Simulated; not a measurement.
## Cd3Bi: a fit and a missing row

Cd3Bi, I4/mmm, a = 4.672 Å, c = 9.447 Å. The structure is a Materials Project entry; whether it is the stable form wasn't checked. The program: PBE, PAW, 420 eV, Γ-centred 14×14×14 mesh on 4 atoms, Gaussian smearing 0.10 eV; no spin polarisation. Shape and atoms are relaxed at each volume; pressure is positive in compression.

```tsv
V (Å³/atom)	P (GPa)
23.451	5.36
24.224	3.23
24.997	1.45
25.770	-0.02
26.543	-1.24
27.316	-2.24
28.347	?
```

Take V0 = 25.770 Å³/atom, count pressures from its P0 = -0.02 GPa, fit the third-order Birch–Murnaghan form to the other rows, and predict the missing pressure.

With the Eulerian strain f = ½[(V0/V)^(2/3) − 1] and y = (P − P0)/[3f(1 + 2f)^(5/2)], the form is the line y = B0 + 1.5 B0 (B0′ − 4) f. Rows (f, y): 0.03244, 47.2; 0.02105, 46.4; 0.01026, 45.4; -0.00976, 43.8; -0.01905, 42.8. Means f = 0.006988, y = 45.120; Σ(Δf)² = 0.001815, ΣΔfΔy = 0.1544; the slope is their ratio. y = 44.53 + 85.07 f GPa, so B0 = 44.5 GPa and B0′ = 4 + 2 × (85.07)/(3 × 44.53) = 5.27. At V = 28.347, f = -0.03078, y = 41.91 and P = -3.32 GPa. The run gave -3.31 GPa, so the fit is 0.01 GPa too low, a small miss on the scale of the series. The form still works here, 27 % of the fitted range beyond its end.

Spin–orbit coupling is left out, which can shift energies with elements as heavy as these.

Cost: 7 runs of about 18 core-minutes in all, on Arm Neoverse V1 (shared hosts).